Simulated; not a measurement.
The following input was run with an electronic-structure code.

```yaml
crystal:
  lattice:
    - [0.0, 2.409225, 2.409225]
    - [2.409225, 0.0, 2.409225]
    - [2.409225, 2.409225, 0.0]
  atoms:
    - { symbol: Zr, position: [0.0217019996, -0.0863867011, -0.0519233363] }
    - { symbol: H, position: [0.75, 0.75, 0.75] }
    - { symbol: H, position: [0.25, 0.25, 0.25] }
basis:
  ecutwfc: 420
kpoints:
  mp_grid: { grid: [14, 14, 14] }
hamiltonian:
  xc: pbe
scf:
  occupations: { method: gaussian, width: 0.1 }
output:
  forces: true
  stress: true
  eigenvalues: true
```

Launched with
```bash
dft run input.yaml --threads 1 --pin off --max-ram 1331MiB --backend cpu --events-out ev --progress --plain --runs-dir out
```

Level of theory: DFT PBE, scalar-relativistic, plane waves, PAW.

From the run's log, abridged (final results; tables in files aren't shown):

```
SCF 1 converged in 6 iterations: F = -4216.695904 eV  dr2 = 5.56e-9
SCF converged after 6 iterations
Free energy (F): -4216.695904 eV
Harris-Foulkes:  -4216.695904 eV  (|F-HF|=2.63e-9)
Internal energy: -4216.690462 eV  (E = F + TS)
E sigma→0 (E₀):  -4216.693183 eV
Entropy (-TS):   -0.005441 eV (-1.814 meV/atom)
Fermi energy:    12.629262 eV
--- Per-component energies (eV) ---
  E_band       = -111.131907
  E_kinetic    = 364.328288
  E_local      = -679.209154  (includes V_loc(G=0)·N_el)
  E_nonlocal   = 82.210588
  E_hartree    = 209.949579
  E_xc         = -181.574207
  E_vxc        = -216.821779  (∫ρ·V_xc dr)
  E_paw        = -2955.006145  (= ΣΔE_a)
  E_vpaw       = -81.534483  (= ΣTr[D̂ρ^β])
  E_aug_tail   = -0.002789  (compensation charges beyond the density's cutoff)
  E_ewald      = -1057.386622
  E_smearing   = -0.005441  (= −TS)
--- Forces (eV/Å), atoms counted from 1 ---
  atom   1  Zr     2.77142301     0.87893853     1.74087908
  atom   2  H     -1.56256573    -1.22283015    -1.24082203
  atom   3  H     -1.20883722     0.34389698    -0.50004655
--- Stress (GPa, compression-positive) ---
        4.565663       4.064156       8.212346
        4.064156       7.800616       2.368411
        8.212347       2.368411       6.399416
  P = ⅓ Tr σ = 6.2552 GPa (62.552 kbar)
--- Band table (eV; the first three rows and the last of 1376) ---
  k-point 0: bands = ["-36.5621", "-14.3648", "-14.3385", "-14.3300", "3.1738", "9.2873", "12.4608", "12.4963", "14.7877", "14.9069", "14.9344"]
  k-point 1: bands = ["-36.5583", "-14.3792", "-14.3580", "-14.3391", "3.2986", "9.1298", "12.3965", "12.5459", "14.7126", "14.8382", "15.3961"]
  k-point 2: bands = ["-36.5478", "-14.4677", "-14.3766", "-14.3509", "3.6519", "8.7286", "12.3556", "12.7107", "14.5580", "14.7055", "16.4404"]
  k-point 1375: bands = ["-36.4857", "-15.0272", "-14.4202", "-14.4111", "5.2413", "8.3193", "12.4619", "12.5097", "16.1988", "16.2892", "16.8310"]
```

The calculation finished and met its thresholds.

The PBE single point behind this (3 atoms in its input) took 69 s of wall time on one thread (processor not recorded). The program was a development build.
